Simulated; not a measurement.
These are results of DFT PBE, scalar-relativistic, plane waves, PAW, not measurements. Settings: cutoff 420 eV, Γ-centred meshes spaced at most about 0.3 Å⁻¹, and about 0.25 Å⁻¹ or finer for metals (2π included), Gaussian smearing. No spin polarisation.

All energies are static (0 K, no zero-point motion).

Question: Order these relaxed structures of Hf₃AlN by energy, lowest first, with the energy over the lowest of them.
A. Space group P4/mmm (No. 123), tetragonal, a = 3.064 Å, c = 10.221 Å. Hf on a site of symmetry 4mm is surrounded by 4 Al at 2.90 Å and 5 Hf at 3.06–3.18 Å; Hf on a site of symmetry 4/mmm is surrounded by 4 N at 2.17 Å and 6 Hf at 3.06–3.18 Å; Al has 8 Hf at 2.90 Å and 4 Al at 3.06 Å; N is surrounded by 4 Hf at 2.17 Å.
B. Space group Cmcm (No. 63), orthorhombic, a = 3.322 Å, b = 11.403 Å, c = 8.897 Å. Hf on a site of symmetry m has 2 N at 2.25 Å, 3 Al at 2.86–2.93 Å, 9 Hf at 3.02–3.32 Å and 1 Hf at 3.70 Å; Hf on a site of symmetry m2m has 2 N at 2.28 Å, 2 Al at 2.86 Å and 10 Hf at 3.16–3.32 Å; Al is surrounded by 8 Hf at 2.86–2.93 Å and 2 Al at 3.32 Å; N is surrounded by 6 Hf at 2.25–2.28 Å.

Answer: B (0 meV/atom), A (685 meV/atom). Counting Al or Hf atoms around N (for each partner element, those within 1.25 times its shortest distance or 1.15 times the sum of covalent radii, where it is the nearest in units of that sum or under 1.3): B has N 6; A has N 4. Origin: A, invented; B, reached from a Materials Project cell.

Spin–orbit coupling, which can matter for Hf, is left out. Cells relaxed within their symmetry can be saddle points. Some structure types and database cells were kept out of the candidates from the start, so a known form may be missing.
